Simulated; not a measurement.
# Si2Mo: a trial structure relaxed

The task: take a trial cell of Si2Mo to zero force and stress.

Computed with an electronic-structure code (DFT PBE, scalar-relativistic, plane waves, PAW, unless a step's input says otherwise).

**The experiment to reproduce.**

From “Giant magnetoresistance, Fermi surface topology, Shoenberg effect and vanishing quantum oscillations in type-II Dirac semimetal candidates MoSi2 and WSi2”, 2022, arxiv:2202.05362, for a powder of Si2Mo: lattice constant a 3.20519 Å; lattice constant c 7.84461 Å.

How close the calculation comes is told below.

### Step 1. The system as given

The structure is tetragonal, space group I4/mmm (No. 139). Conventional cell: a = 3.200 Å, b = 3.200 Å, c = 7.861 Å, α = 90.00°, β = 90.00°, γ = 90.00°. Si (site symmetry 4mm) is surrounded by 5 Si at 2.61 to 2.63 Å and 5 Mo at 2.62 Å. Mo (site symmetry 4/mmm) is surrounded by 10 Si at 2.62 Å.

Structure file:

```xyz
3
Lattice="-1.6000 1.6000 3.9305 1.6000 -1.6000 3.9305 1.6000 1.6000 -3.9305" Properties=species:S:1:pos:R:3 pbc="T T T"
Si    0.0000    0.0000    2.6177
Si    0.0000    0.0000    5.2433
Mo    0.0000    0.0000    0.0000
```

The start is a polymorph listed in a database, not an invented cell.

### Step 2. The guess as it stands, on a coarse mesh

The input, input.yaml:

```yaml
crystal:
  lattice:
    - [-1.60000002, 1.60000002, 3.93050003]
    - [1.60000002, -1.60000002, 3.93050003]
    - [1.60000002, 1.60000002, -3.93050003]
  atoms:
    - { symbol: Si, position: [0.333, 0.333, 0.0] }
    - { symbol: Si, position: [0.667, 0.667, 0.0] }
    - { symbol: Mo, position: [0.0, 0.0, 0.0] }
basis:
  ecutwfc: 420
kpoints:
  mp_grid: { grid: [8, 8, 8] }
hamiltonian:
  xc: pbe
scf:
  occupations: { method: gaussian, width: 0.1 }
  lower_state_search: "off"
output:
  forces: true
  stress: true
  eigenvalues: true
```

The run is started by

```console
$ dft run input.yaml --threads 1 --pin off --max-ram 2560MiB --backend cpu --events-out ev --progress --plain --runs-dir out
```

The program printed, cut to the lines that bear on the results:

```text
[...]
SCF converged after 6 iterations
Free energy (F): -6229.119316 eV
[...]
E sigma→0 (E₀):  -6229.118879 eV
Entropy (-TS):   -0.000873 eV (-0.291 meV/atom)
Fermi energy:    15.901223 eV
[...]
--- Forces (eV/Å), atoms counted from 1 ---
  atom   1  Si    -0.00000000    -0.00000000     0.31781014
  atom   2  Si     0.00000000    -0.00000000    -0.31781014
  atom   3  Mo    -0.00000000     0.00000000    -0.00000000
[...]
--- Stress (GPa, compression-positive) ---
        2.740588       0.000000       0.000000
        0.000000       2.740588      -0.000000
       -0.000000      -0.000000       1.184376
  P = ⅓ Tr σ = 2.2219 GPa (22.219 kbar)
--- Band table (eV; the first three rows and the last of 59) ---
  k-point 0: bands = ["-44.7446", "-18.9128", "-18.8038", "-18.8038", "2.5239", "9.6483", "12.5179", "12.9735", "13.3264", "13.3264", "16.4036", "19.0564", "19.0933", "19.6241", "19.6241"]
[...]
```

Run time: 2 s. Hardware: 1 thread of Arm Neoverse V2, shared host; peak memory 0.31 GiB.

The probe gives pressure 2.2 GPa, largest force 0.32 eV/Å, gap on this mesh none (metal). The coarse relaxation is skipped.

### Step 3. Spin check on a coarse mesh

input.yaml, as its differences from that of step 2:

```diff
@@ -8,3 +8,3 @@
     - { symbol: Si, position: [0.667, 0.667, 0.0] }
-    - { symbol: Mo, position: [0.0, 0.0, 0.0] }
+    - { symbol: Mo, position: [0.0, 0.0, 0.0], spin: 1.0 }
 basis:
@@ -22 +22,4 @@
   eigenvalues: true
+  populations: true
+magnetization:
+  spin_polarized: true
```

The run is started by

```console
$ dft run input.yaml --threads 1 --pin off --max-ram 2560MiB --backend cpu --events-out ev --progress --plain --runs-dir out
```

The program printed, cut to the lines that bear on the results:

```text
[...]
SCF converged after 14 iterations
Magnetization: -0.0000 μB (11.0000 up, 11.0000 down)
Absolute magnetization: 0.0000 μB (∫|ρ↑−ρ↓|, with the PAW one-centre terms)
Spin contamination: 0.0000 ħ² per cell (⟨S²⟩ above its minimum at these occupations)
Per-site moments (μB) at R_I (Å): [(-1.415975130692542e-7, 1.0774727424918757), (-1.4159751303376935e-7, 1.0774727424918757), (1.694768205521844e-7, 1.079096362368079)]
Free energy (F): -6229.119316 eV
[...]
E sigma→0 (E₀):  -6229.118879 eV
Entropy (-TS):   -0.000873 eV (-0.291 meV/atom)
Fermi energy:    15.901221 eV
[...]
--- Forces (eV/Å), atoms counted from 1 ---
  atom   1  Si     0.00000000     0.00000000     0.31781203
  atom   2  Si    -0.00000000    -0.00000000    -0.31781203
  atom   3  Mo    -0.00000000     0.00000000     0.00000000
[...]
--- Stress (GPa, compression-positive) ---
        2.740563       0.000000      -0.000000
        0.000000       2.740563      -0.000000
        0.000000      -0.000000       1.184358
  P = ⅓ Tr σ = 2.2218 GPa (22.218 kbar)
--- Band table (eV; the first three rows and the last of 118) ---
  k-point 0 ↑: bands = ["-44.7446", "-18.9128", "-18.8038", "-18.8038", "2.5239", "9.6483", "12.5179", "12.9734", "13.3264", "13.3264", "16.4036", "19.0564", "19.0933", "19.6241", "19.6241", "20.0454"]
[...]
--- Löwdin populations: 3 sites ---
  site symbol       q [e]    m [muB]
     0     Si      3.8593    -0.0000
     1     Si      3.8593    -0.0000
     2     Mo     14.0719     0.0000
  spilling = 0.009521 (of n_electrons = 22.000000)
```

Wall time 7.9 s (1 thread of Arm Neoverse V2, shared host); peak memory 0.34 GiB.

Per atom:

```
atom  Löwdin electrons
 Si1              3.86
 Si2              3.86
 Mo3             14.07
```

The Löwdin counts miss 0.21 of the 22 electrons, which the atomic orbitals do not span, so they are no charges.

The same cell is solved with trial moments on Mo. The largest site moment that stays is 0.00 μB and the cell's total 0.00 μB. The workflow keeps spin only above 0.25 μB on a site, so the next run goes without spin.

### Step 4. Full relaxation

The input, input.yaml:

```yaml
crystal:
  lattice:
    - [-1.60000002, 1.60000002, 3.93050003]
    - [1.60000002, -1.60000002, 3.93050003]
    - [1.60000002, 1.60000002, -3.93050003]
  atoms:
    - { symbol: Si, position: [0.333, 0.333, 0.0] }
    - { symbol: Si, position: [0.667, 0.667, 0.0] }
    - { symbol: Mo, position: [0.0, 0.0, 0.0] }
basis:
  ecutwfc: 420
kpoints:
  mp_grid: { grid: [20, 20, 20] }
hamiltonian:
  xc: pbe
scf:
  occupations: { method: gaussian, width: 0.1 }
output:
  forces: true
  stress: true
  eigenvalues: true
  write_density: true
  write_potential: true
  elf: true
  volumetric_format: npy
relax:
  adjacent_minimum: "off"
  f_tol: 0.01
  max_steps: 80
  cell: { stress_tol: 0.05 }
```

The run is started by

```console
$ dft run input.yaml --threads 1 --pin off --max-ram 2560MiB --backend cpu --events-out ev --progress --plain --runs-dir out
```

The program printed:

```text
Warning: RAYON_NUM_THREADS=1 ignored (pool sized by the plan → 1); use --threads N
Engine: dft, aarch64-unknown-linux-gnu
Pseudopotentials: kind: paw
Pseudopotential: Si, paw, valence charge 4, recommended cutoff 420 eV (normal), Si.paw
Pseudopotential: Mo, paw, valence charge 14, recommended cutoff 420 eV (normal), Mo.paw
Functional definition: PBE
  parameter kappa = 0.804
  parameter beta = 0.06672455060314922
  exchange = pbe_x(kappa = kappa, mu = beta*pi^2/3)
  correlation = pbe_c(beta = beta)
Crystal: 3 atoms, lattice volume = 40.248 Å³
Basis set: ecut = 420 eV, 769 PW (Γ), exchange–correlation on 64×64×64 points (8 copies of the dense FFT grid, shifted against one another)
Bands: 15, of which v1, the nominal top of the filled ones, is band 11 counted from 1 (10 counted from 0)
Symmetry: 16 space group operations
Space group: I4/mmm (ITA 139), of the structure as read, at distance tolerance 3.4e-5 Å
k-points: 641 of 8000
Non-local potential: Si, projectors of the file, l = 0: 2, l = 1: 2, l = 2: 2
Non-local potential: Mo, projectors of the file, l = 0: 3, l = 1: 2, l = 2: 2, l = 3: 1
PAW form: soft (Blöchl's): semilocal exchange-correlation on the pseudo side does not see the compensation charge
PAW one-centre angular grid: Si, 110 points (default); XC on 64 Gauss nodes
PAW one-centre angular grid: Mo, 590 points (default); XC on 64 Gauss nodes
Initial density: superposition of atomic densities (neutral atoms: chi_scale 0, normalization atom), corrected by the library's trained network
Initial wavefunctions: pseudopotential atomic-orbital guess
Functional: x = pbe(κ = 0.804, μ = 0.2195149727645171), c = pbe(β = 0.06672455060314922)
SCF iter   1: F=—  HF=-6229.119156 eV  |F-HF|=—  |Δ(HF+E_count)|=         —  Δρ=4.71e-3  dr2=8.35e-3  ethr=1.77e-3  ⟨swp⟩=5.1  Hψ=54526  notcnv=0
preconditioner: auto → Kerker (q_TF=auto, 2.467 Å⁻¹)  [metal: Δε(μ)=0.024 eV  Ē_g=7.721 eV  σ=0.100 eV  W_gap=0.13  n_scr=10 (ndim 8)  ℏωp=21.9 eV  f_vac=0.000  D(μ)=0.26/eV (n_scr^D=0)]
SCF iter   2: F=—  HF=-6229.118019 eV  |F-HF|=—  |Δ(HF+E_count)|=   1.14e-3  Δρ=2.52e-3  dr2=2.42e-3  ethr=3.79e-5  ⟨swp⟩=1.1  Hψ=14862  notcnv=0
SCF iter   3: F=—  HF=-6229.117548 eV  |F-HF|=—  |Δ(HF+E_count)|=   4.71e-4  Δρ=4.90e-4  dr2=1.85e-4  ethr=1.10e-5  ⟨swp⟩=2.6  Hψ=16198  notcnv=0
SCF iter   4: F=—  HF=-6229.117510 eV  |F-HF|=—  |Δ(HF+E_count)|=   3.83e-5  Δρ=1.47e-4  dr2=6.74e-6  ethr=8.43e-7  ⟨swp⟩=2.3  Hψ=12650  notcnv=0
SCF iter   5: F=—  HF=-6229.117511 eV  |F-HF|=—  |Δ(HF+E_count)|=   1.41e-6  Δρ=2.57e-5  dr2=2.57e-7  ethr=3.06e-8  ⟨swp⟩=2.1  Hψ=13540  notcnv=0
SCF iter   6: F=-6229.117511 eV  HF=-6229.117511 eV  |F-HF|=1.61e-9  |Δ(HF+E_count)|=   1.23e-8  Δρ=4.36e-6  dr2=5.81e-9  ethr=4.55e-10  ⟨swp⟩=8.3  Hψ=61551  notcnv=0
SCF 1 converged in 6 iterations: F = -6229.117511 eV  dr2 = 5.81e-9
relax step   1: F+E_penalty+E_count = -6229.11751104 eV  Δ(F+E_penalty+E_count) = +0.000e0 eV  max|allowed force component| = 2.883e-1 eV/Å  Δτ_max = 0.0000 Å  P = +2.233 GPa  Ω = 40.248 Å³  (6 SCF iters, dr2 threshold 1.00e-7 eV, accepted)
Crystal: 3 atoms, lattice volume = 40.813 Å³
Basis set: ecut = 420 eV, 793 PW (Γ), exchange–correlation on 64×64×64 points (8 copies of the dense FFT grid, shifted against one another)
Initial density: handed on by an earlier stage of this run
Initial wavefunctions: those handed on with the density
iter 1 solved again at ethr=4.48e-6 eV; its pass at ethr=3.10e-3 eV (dr2=9.87e-4 eV) is discarded
SCF iter   1: F=—  HF=-6229.125411 eV  |F-HF|=—  |Δ(HF+E_count)|=         —  Δρ=1.38e-3  dr2=1.01e-3  ethr=4.48e-6  ⟨swp⟩=1.9  Hψ=59712  notcnv=0
preconditioner: auto → Kerker (q_TF=auto, 2.461 Å⁻¹)  [metal: Δε(μ)=0.033 eV  Ē_g=7.628 eV  σ=0.100 eV  W_gap=0.18  n_scr=10 (ndim 8)  ℏωp=21.7 eV  f_vac=0.000  D(μ)=0.22/eV (n_scr^D=0)]
SCF iter   2: F=—  HF=-6229.125222 eV  |F-HF|=—  |Δ(HF+E_count)|=   1.89e-4  Δρ=6.46e-4  dr2=1.13e-4  ethr=4.48e-6  ⟨swp⟩=2.1  Hψ=11229  notcnv=0
SCF iter   3: F=—  HF=-6229.125207 eV  |F-HF|=—  |Δ(HF+E_count)|=   1.45e-5  Δρ=2.56e-4  dr2=2.31e-5  ethr=5.13e-7  ⟨swp⟩=1.1  Hψ=9893  notcnv=0
SCF iter   4: F=—  HF=-6229.125204 eV  |F-HF|=—  |Δ(HF+E_count)|=   3.84e-6  Δρ=3.41e-5  dr2=4.98e-7  ethr=1.05e-7  ⟨swp⟩=2.5  Hψ=14147  notcnv=0
SCF iter   5: F=-6229.125203 eV  HF=-6229.125204 eV  |F-HF|=1.47e-8  |Δ(HF+E_count)|=   1.40e-7  Δρ=6.55e-6  dr2=1.97e-8  ethr=1.36e-9  ⟨swp⟩=9.0  Hψ=64917  notcnv=0
SCF 2 converged in 5 iterations: F = -6229.125203 eV  dr2 = 1.97e-8
relax step   2: F+E_penalty+E_count = -6229.12520349 eV  Δ(F+E_penalty+E_count) = -7.692e-3 eV  max|allowed force component| = 8.098e-2 eV/Å  Δτ_max = 0.0124 Å  P = -0.409 GPa  Ω = 40.813 Å³  energy of the carried Pulay correction = -1.373e-4 eV  (5 SCF iters, dr2 threshold 3.00e-7 eV, accepted)
Crystal: 3 atoms, lattice volume = 40.756 Å³
iter 1 solved again at ethr=6.11e-7 eV; its pass at ethr=3.10e-3 eV (dr2=1.34e-4 eV) is discarded
SCF iter   1: F=—  HF=-6229.125956 eV  |F-HF|=—  |Δ(HF+E_count)|=         —  Δρ=4.40e-4  dr2=1.74e-4  ethr=6.11e-7  ⟨swp⟩=2.0  Hψ=57394  notcnv=0
preconditioner: auto → Kerker (q_TF=auto, 2.462 Å⁻¹)  [metal: Δε(μ)=0.034 eV  Ē_g=7.640 eV  σ=0.100 eV  W_gap=0.19  n_scr=10 (ndim 8)  ℏωp=21.8 eV  f_vac=0.000  D(μ)=0.22/eV (n_scr^D=0)]
SCF iter   2: F=—  HF=-6229.125925 eV  |F-HF|=—  |Δ(HF+E_count)|=   3.04e-5  Δρ=2.43e-4  dr2=5.23e-5  ethr=6.11e-7  ⟨swp⟩=1.5  Hψ=10892  notcnv=0
SCF iter   3: F=—  HF=-6229.125908 eV  |F-HF|=—  |Δ(HF+E_count)|=   1.77e-5  Δρ=9.05e-5  dr2=8.23e-6  ethr=2.38e-7  ⟨swp⟩=2.1  Hψ=13520  notcnv=0
SCF iter   4: F=-6229.125906 eV  HF=-6229.125906 eV  |F-HF|=4.45e-8  |Δ(HF+E_count)|=   1.97e-6  Δρ=1.80e-5  dr2=1.02e-7  ethr=1.36e-9  ⟨swp⟩=6.9  Hψ=61702  notcnv=0
SCF 3 converged in 4 iterations: F = -6229.125906 eV  dr2 = 1.02e-7
relax step   3: F+E_penalty+E_count = -6229.12590568 eV  Δ(F+E_penalty+E_count) = -7.022e-4 eV  max|allowed force component| = 1.797e-2 eV/Å  Δτ_max = 0.0034 Å  P = -0.113 GPa  Ω = 40.756 Å³  energy of the carried Pulay correction = -1.235e-4 eV  (4 SCF iters, dr2 threshold 3.00e-7 eV, accepted)
Crystal: 3 atoms, lattice volume = 40.736 Å³
iter 1 solved again at ethr=2.36e-8 eV; its pass at ethr=3.10e-3 eV (dr2=5.18e-6 eV) is discarded
SCF iter   1: F=—  HF=-6229.125933 eV  |F-HF|=—  |Δ(HF+E_count)|=         —  Δρ=8.06e-5  dr2=5.84e-6  ethr=2.36e-8  ⟨swp⟩=2.0  Hψ=57380  notcnv=0
preconditioner: auto → Kerker (q_TF=auto, 2.462 Å⁻¹)  [metal: Δε(μ)=0.034 eV  Ē_g=7.644 eV  σ=0.100 eV  W_gap=0.19  n_scr=10 (ndim 8)  ℏωp=21.8 eV  f_vac=0.000  D(μ)=0.22/eV (n_scr^D=0)]
SCF iter   2: F=—  HF=-6229.125935 eV  |F-HF|=—  |Δ(HF+E_count)|=   2.38e-6  Δρ=4.80e-5  dr2=2.01e-6  ethr=2.36e-8  ⟨swp⟩=1.0  Hψ=9639  notcnv=0
SCF iter   3: F=—  HF=-6229.125935 eV  |F-HF|=—  |Δ(HF+E_count)|=   6.60e-7  Δρ=1.51e-5  dr2=2.24e-7  ethr=9.15e-9  ⟨swp⟩=2.0  Hψ=13271  notcnv=0
SCF iter   4: F=-6229.125935 eV  HF=-6229.125935 eV  |F-HF|=1.04e-9  |Δ(HF+E_count)|=   5.10e-8  Δρ=3.14e-6  dr2=3.01e-9  ethr=1.98e-10  ⟨swp⟩=6.0  Hψ=55713  notcnv=0
SCF 4 converged in 4 iterations: F = -6229.125935 eV  dr2 = 3.01e-9
relax step   4: F+E_penalty+E_count = -6229.12593476 eV  Δ(F+E_penalty+E_count) = -2.908e-5 eV  max|allowed force component| = 2.718e-4 eV/Å  Δτ_max = 0.0009 Å  P = +0.003 GPa  Ω = 40.736 Å³  energy of the carried Pulay correction = -1.186e-4 eV  (4 SCF iters, dr2 threshold 4.35e-8 eV, accepted)
Initial wavefunctions: pseudopotential atomic-orbital guess (no wavefunctions were taken with the density)
iter 1 solved again at ethr=2.43e-8 eV; its pass at ethr=3.10e-3 eV (dr2=5.35e-6 eV) is discarded
SCF iter   1: F=—  HF=-6229.126054 eV  |F-HF|=—  |Δ(HF+E_count)|=         —  Δρ=6.37e-5  dr2=5.35e-8  ethr=2.43e-8  ⟨swp⟩=3.1  Hψ=83427  notcnv=0
SCF iter   2: F=—  HF=-6229.126059 eV  |F-HF|=—  |Δ(HF+E_count)|=   4.98e-6  Δρ=3.24e-5  dr2=1.40e-8  ethr=2.43e-10  ⟨swp⟩=2.1  Hψ=14305  notcnv=0
SCF iter   3: F=—  HF=-6229.126060 eV  |F-HF|=—  |Δ(HF+E_count)|=   6.90e-7  Δρ=1.76e-6  dr2=9.87e-10  ethr=6.36e-11  ⟨swp⟩=2.0  Hψ=16537  notcnv=0
SCF iter   4: F=—  HF=-6229.126060 eV  |F-HF|=—  |Δ(HF+E_count)|=  7.72e-10  Δρ=4.33e-7  dr2=5.11e-11  ethr=4.48e-12  ⟨swp⟩=2.5  Hψ=14292  notcnv=0
SCF iter   5: F=-6229.126060 eV  HF=-6229.126060 eV  |F-HF|=5.46e-12  |Δ(HF+E_count)|=  2.64e-11  Δρ=9.16e-8  dr2=5.27e-12  ethr=1.00e-12  ⟨swp⟩=5.0  Hψ=37819  notcnv=0
SCF 5 converged in 5 iterations: F = -6229.126060 eV  dr2 = 5.27e-12
relax step   5: F+E_penalty+E_count = -6229.12605971 eV  Δ(F+E_penalty+E_count) = -1.249e-4 eV  max|allowed force component| = 2.486e-4 eV/Å  Δτ_max = 0.0000 Å  P = +0.006 GPa  Ω = 40.736 Å³  stress off target by 7.06e-3 GPa  SCF on the basis re-selected at this cell (its energy is not comparable with the rows above)  (5 SCF iters)
basis re-selected at this cell: Δ(F+E_penalty+E_count) = -1.249e-4 eV, ΔP = +0.003 GPa vs the last step (what re-selecting the basis moved, of the pressure what is left beyond the Pulay correction that the steps carried, after the strain that the cell walked since its last selection, with what the two solves' SCF thresholds leave and, on support functions, any second-order correction that the steps lacked; it is no measure of the basis error at this ecutwfc). This SCF's stress stands 7.06e-3 GPa from its target on what of the cell is left free (relax.cell.stress_tol is 5.00e-2 GPa) and its largest allowed force component is 2.49e-4 eV/Å (relax.f_tol is 1.00e-2 eV/Å): within both
SCF converged after 5 iterations
Free energy (F): -6229.126060 eV
Harris-Foulkes:  -6229.126060 eV  (|F-HF|=5.46e-12)
Internal energy: -6229.124980 eV  (E = F + TS)
E sigma→0 (E₀):  -6229.125520 eV
Entropy (-TS):   -0.001080 eV (-0.360 meV/atom)
Fermi energy:    15.738737 eV
--- Per-component energies (eV) ---
  E_band       = -51.145779
  E_kinetic    = 530.212113
  E_local      = -1158.055336  (includes V_loc(G=0)·N_el)
  E_nonlocal   = 192.518923
  E_hartree    = 430.673812
  E_xc         = -298.079260
  E_vxc        = -328.299950  (∫ρ·V_xc dr)
  E_paw        = -4226.711347  (= ΣΔE_a)
  E_vpaw       = -148.869119  (= ΣTr[D̂ρ^β])
  E_aug_tail   = 0.000040  (compensation charges beyond the density's cutoff)
  E_ewald      = -1699.683924
  E_smearing   = -0.001080  (= −TS)
  E_closure    = 0.000000  (closes the sum)
  Σ components = -6229.126060   (vs F -6229.126060, Δ=0.00e0)
--- Forces (eV/Å), atoms counted from 1 ---
  atom   1  Si    -0.00000000     0.00000000    -0.00024856
  atom   2  Si     0.00000000     0.00000000     0.00024856
  atom   3  Mo    -0.00000000     0.00000000     0.00000000
  max |Σ_I F_I| component: 9.71e-17 eV/Å
--- Stress (GPa, compression-positive) ---
        0.007061      -0.000000       0.000000
       -0.000000       0.007061       0.000000
       -0.000000       0.000000       0.003597
  P = ⅓ Tr σ = 0.0059 GPa (0.059 kbar)
--- Band table (eV; the first three rows and the last of 641) ---
  k-point 0: bands = ["-44.9914", "-19.1322", "-19.0620", "-19.0620", "2.4220", "9.4367", "12.3206", "12.7532", "13.1595", "13.1595", "16.0989", "18.8177", "18.9888", "19.2129", "19.2129"]
  k-point 1: bands = ["-44.9906", "-19.1310", "-19.0679", "-19.0670", "2.4988", "9.5053", "12.0057", "12.7732", "12.9609", "13.5046", "15.8004", "18.5444", "19.0889", "19.1320", "19.2507"]
  k-point 2: bands = ["-44.9882", "-19.1276", "-19.0847", "-19.0816", "2.7263", "9.7000", "11.5297", "12.4626", "12.8353", "14.0284", "15.0589", "18.1055", "19.0035", "19.3443", "19.3643"]
  k-point 640: bands = ["-44.9909", "-19.1548", "-19.0635", "-19.0635", "4.2954", "5.7102", "12.2874", "13.5939", "15.1746", "15.1746", "15.2604", "15.2604", "16.2296", "20.4369", "20.7302"]
--- Relaxed structure (4 steps of the walk, 4 accepted, 1 SCFs on fresh bases) ---
  F+E_penalty+E_count = -6229.12605971 eV   max|allowed force component| = 2.486e-4 eV/Å   (the final SCF, on the basis selected at the relaxed cell)
  cell:  # Å, volume = 40.7359 Å³
    - [-1.6084494670758498, 1.6084494670758498, 3.936429946790256]
    - [1.6084494670758498, -1.6084494670758498, 3.936429946790256]
    - [1.6084494670758498, 1.6084494670758498, -3.936429946790256]
  atoms:
    - { symbol: Si, position: [0.335118371559011, 0.335118371559011, -1.3335297135730827e-34] }
    - { symbol: Si, position: [0.664881628440989, 0.664881628440989, -2.644626843818667e-34] }
    - { symbol: Mo, position: [-4.13764978072843e-20, -4.137649780728426e-20, -7.96201497004444e-35] }
```

It took 2.1 min on 1 thread of Arm Neoverse V2, shared host; peak memory 0.65 GiB.

The steps of the relaxation:

| step | energy from step 1 (eV/cell) | largest force component (eV/Å) | pressure (GPa) | volume (Å³) |
| --- | --- | --- | --- | --- |
| 1 | 0.0000 | 0.2883 | 2.23 | 40.25 |
| 2 | -0.0077 | 0.0810 | -0.41 | 40.81 |
| 3 | -0.0084 | 0.0180 | -0.11 | 40.76 |
| 4 | -0.0084 | 0.0003 | 0.00 | 40.74 |
| 5 | -0.0085 | 0.0002 | 0.01 | 40.74 |

Step 1 is the start. Step 5 repeats the geometry before it on a plane-wave basis chosen anew for that cell, so its energy need not be comparable with the rows above.

Lengths and angles in the start's conventional setting:

|  | before | after | change |
| --- | --- | --- | --- |
| a (Å) | 3.200 | 3.217 | +0.5 % |
| b (Å) | 3.200 | 3.217 | +0.5 % |
| c (Å) | 7.861 | 7.873 | +0.2 % |
| volume (Å³/atom) | 13.42 | 13.58 | +1.2 % |
| shortest distance (Å) | 2.612 | 2.596 | -0.6 % |
| space group (0.01 Å) | I4/mmm | I4/mmm | same |

Forces and stress were held to the start's 16 operations: a distortion of lower symmetry was not tested.

Axes a, b and c in the maps are those of this run's conventional cell (a, b, c = 3.217, 3.217, 7.873 Å).

Density in a lattice plane of the grid's cell (edges 3.22 and 7.87 Å, at 0.000 of the third edge), which holds Si and Mo.

Values in e/Å³, 12 rows by 6 columns:
```
3.15 1.45 0.32 0.23 0.32 1.44
0.40 0.32 0.22 0.18 0.22 0.32
0.43 0.39 0.22 0.14 0.22 0.39
0.06 0.29 0.29 0.18 0.29 0.29
0.33 0.40 0.30 0.23 0.30 0.40
0.33 0.30 0.25 0.22 0.25 0.30
0.33 0.40 0.30 0.23 0.30 0.40
0.06 0.29 0.29 0.18 0.29 0.29
0.43 0.39 0.22 0.14 0.22 0.39
0.40 0.32 0.22 0.18 0.22 0.32
3.15 1.44 0.32 0.23 0.32 1.45
6.30 4.41 0.46 0.22 0.46 4.41
```
Columns run along the first of these edges and rows up along the second, over one cell in 6 and 12 even steps from the bottom left corner. Atoms in the plane (fractional): Si at (0.00, 0.34), Si at (0.00, 0.66), Mo at (0.00, 0.00).

ELF in the same plane.

Ten even steps from '0' (0.11) to '9' (0.73):
```
9971141179
6521343125
2223333322
9974101479
8984101489
3245202542
5257535752
1488646884
6776545677
5555434555
6776545677
1488646884
5257535752
3245202542
8984101489
9974101479
2223333322
6521343125
9971141179
2782131287
```
Columns run along the first of these edges and rows up along the second, over one cell in 10 and 20 even steps from the bottom left corner. Atoms in the plane (fractional): Si at (0.00, 0.34), Si at (0.00, 0.66), Mo at (0.00, 0.00).

Both are smooth fields of the valence electrons: close to the nuclei they are not physical.

Outside the cores ELF peaks at 0.79 on the Si–Mo line, 0.9 Å from Si.

[end of part 1 of 2]
